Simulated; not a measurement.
The system is CuS.

```
Cu S
1.0
     0.00000    2.43990    2.43990
     2.43990    0.00000    2.43990
     2.43990    2.43990    0.00000
Cu S
1 1
Cartesian
  0.0000 0.0000 0.0000
  2.4399 2.4399 2.4399
```

Measurements of this composition are mostly on another form, of space group No. 194.

* Program: an electronic-structure code
* Task: relaxation of cell and atoms
* Functional: BLYP
* Potentials or basis: all-electron LAPW, scalar-relativistic
* Basis error allowed: 0.001 eV/atom
* k mesh: 9 × 9 × 9
* Occupations: fermi-dirac, width 0.05 eV
* Spin: no spin polarisation

At the start: volume 14.53 Å³/atom.

How do energy, volume and symmetry change on relaxing?

Over 5 steps the energy falls by 29.7 meV/atom and the volume is 15.75 Å³/atom (+8.4 %); space group Fm-3m (No. 225, to 0.05 Å).

Step by step:
| step | energy change (eV) | largest force (eV/Å) | volume (Å³) |
| --- | --- | --- | --- |
| 1 | 0.0000 | 0.0000 | 29.05 |
| 2 | -0.0480 | 0.0000 | 30.38 |
| 3 | -0.0593 | 0.0000 | 31.35 |
| 4 | -0.0595 | 0.0000 | 31.49 |
| 5 | -0.0595 | 0.0000 | 31.49 |

Final structure:
```yaml
crystal:
  lattice:
    - [0.00000, 2.50651, 2.50651]
    - [2.50651, 0.00000, 2.50651]
    - [2.50651, 2.50651, 0.00000]
  atoms:
    - { symbol: Cu, position: [0.00000, 0.00000, 0.00000] }
    - { symbol: S, position: [0.50000, 0.50000, 0.50000] }
```

Caveat: the run has no spin polarisation.

The BLYP cell relaxation behind this (2 atoms in its input) took 23 s (wall time) on one thread of Arm Neoverse V2, with a peak memory of 0.3 GiB. The command was `dft run input.yaml --threads 1 --pin off --max-ram 3072MiB --backend cpu --events-out ev --progress --plain --runs-dir out`. The host was shared with other jobs. The program was a development build.
